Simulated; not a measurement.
Relax this structure to zero stress and force, keeping its symmetry:

```
V H
1.0
     2.21722   -1.47620   -0.03219
     2.21722    1.47620   -0.03219
    -0.48901    0.00000    4.42678
V H
2 1
Direct
  0.77026 0.77026 0.73214
  0.22974 0.22974 0.26786
  0.50000 0.50000 0.00000
```

The calculation used DFT PBEsol, scalar-relativistic, plane waves, PAW.

Cutoff 420 eV; k points 18×18×10 on the computed 3-atom cell (Γ-centred); Gaussian smearing, width 0.10 eV; no spin polarisation.

**Question.** What does it relax to?

**Answer.** The volume drops by 0.33 Å³/atom to 9.31 Å³/atom, and the energy falls by 7.4 meV/atom. Final structure:
```
V H
1.0
     2.18987   -1.45963   -0.03489
     2.18987    1.45963   -0.03489
    -0.48910    0.00000    4.37627
V H
2 1
Cartesian
  3.0180 0.0000 3.1494
  0.8726 0.0000 1.1571
  2.1899 0.0000 -0.0349
```

Course of the relaxation (steps run on the plane waves of an earlier cell, and the basis is chosen afresh near the end, so energy and pressure can step there; trial steps that raised the energy were taken back; energies are free energies):

```csv
step,E − E_final (meV/atom),largest force component (eV/Å),P (GPa),V (Å³/atom)
1,7.4,0.044,-6.80,9.64
2,0.5,0.070,1.93,9.22
3,-0.2,0.009,-0.18,9.32
4,-0.3,0.008,-0.07,9.31
5,-0.3,0.004,-0.05,9.31
6,-0.3,0.013,0.04,9.31
7,-0.3,0.001,-0.01,9.31
8,0.0,0.001,-0.02,9.31
```

The PBEsol cell relaxation behind this (3 atoms in its input) took 2.2 min on one thread (processor not recorded). The program was a development build.
